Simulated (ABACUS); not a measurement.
**Fe in ABACUS: the effect of target pressure**

Fe:

```
CELL_PARAMETERS angstrom
-1.44300 1.44300 1.44300
1.44300 -1.44300 1.44300
1.44300 1.44300 -1.44300
ATOMIC_POSITIONS crystal
Fe 0.00000 0.00000 0.00000
```

Alike in all runs:

```yaml
Program: ABACUS 3.10.1
Task: relaxation of cell and atoms
Functional: PBE
Potentials_or_basis: PseudoDojo NC SR 0.4.1 PBE standard
Cutoff: 1225 eV
Density_cutoff: 4898 eV
Basis: plane waves
k_mesh: 9 × 9 × 9
Occupations: fermi-dirac, width 0.05 eV
Spin: collinear spin, ferromagnetic start
Starting_moments: "[3.0] μB"
```

Each run relaxes the cell or the atoms first.

Problem. One run gave: relaxed volume 10.46 Å³/atom; moment 2.09 μB. Which target pressure did it use?
A. 5 GPa
B. 20 GPa
C. 10 GPa
D. 0 GPa
E. 30 GPa

Solution. B.

```csv
target pressure,relaxed volume (Å³/atom),moment (μB)
0 GPa,11.41,2.22
5 GPa,11.05,2.11
10 GPa,10.82,2.09
20 GPa,10.46,2.09
30 GPa,10.15,2.08
```

Caveats: the volume moved by over 15 % (some runs).

Timing: 5 timed runs behind this (PBE cell relaxation) needed 11 to 60 s of wall time each (median 27 s), on 4 MPI ranks of Intel Xeon 6975P-C (Granite Rapids). Launch command: `OMP_NUM_THREADS=1 mpirun -np 4 abacus > log`. The hosts were shared with other jobs, which can slow a run.
